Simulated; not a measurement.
YGa2: do energies and stresses tell the same story?

These are results of DFT r2SCAN, scalar-relativistic, plane waves, PAW, not measurements.

Settings: cutoff 500 eV, Γ-centred mesh 12×12×10 on the computed 3-atom cell, Gaussian smearing of 0.10 eV; no spin polarisation.

Relaxed cell: P6/mmm, a = 4.173 Å, b = 4.173 Å, c = 4.142 Å, α = 90.00°, β = 90.00°, γ = 120.00°, 3 atoms in the primitive cell. Whether it is the stable form of this composition wasn't checked.

Energies at zero smearing and pressures from the stress tensor, at volumes with shape and atoms relaxed:
```csv
V (Å³/atom),E − E(first) (meV/atom),P (GPa)
19.575,0.00,5.56
20.200,-15.75,2.56
20.825,-20.66,0.00
21.450,-16.24,-2.21
22.074,-3.80,-4.11
```

**Question.** Check P = −dE/dV between neighbouring volumes, and get the bulk modulus from the pressures alone.

**Answer.** With 1 eV/Å³ = 160.2 GPa:
```json
{"middle V (Å³/atom)": "19.888", "−ΔE/ΔV (GPa)": "4.039", "mean P (GPa)": "4.060"}
{"middle V (Å³/atom)": "20.512", "−ΔE/ΔV (GPa)": "1.259", "mean P (GPa)": "1.279"}
{"middle V (Å³/atom)": "21.137", "−ΔE/ΔV (GPa)": "-1.134", "mean P (GPa)": "-1.107"}
{"middle V (Å³/atom)": "21.762", "−ΔE/ΔV (GPa)": "-3.189", "mean P (GPa)": "-3.164"}
```

The two differ by 0.03 GPa at most. The mean of two end pressures misses the average over a step by about ΔV² P″/12, up to 0.04 GPa here; with that taken off 0.02 GPa remains. Around V = 20.825 Å³/atom, the two neighbours give B = −V ΔP/ΔV = 20.825 × 4.77 / 1.249 = 79.5 GPa, against B0 = 79.5 GPa from the Birch–Murnaghan fit of the energies.

Wall-clock times with 3 atoms in the input, where recorded: r2SCAN fixed-volume relaxation (4 runs), 80 s to 2 min each; r2SCAN single point, 95 s; r2SCAN cell relaxation, 2.4 min. They ran on one thread (processor not recorded). Launch command: `dft run input.yaml --threads 1 --pin off --max-ram 2560MiB --backend cpu --events-out ev --progress --plain --runs-dir out`. The times give a sense of scale, and aren't a controlled comparison. The program was a development build.
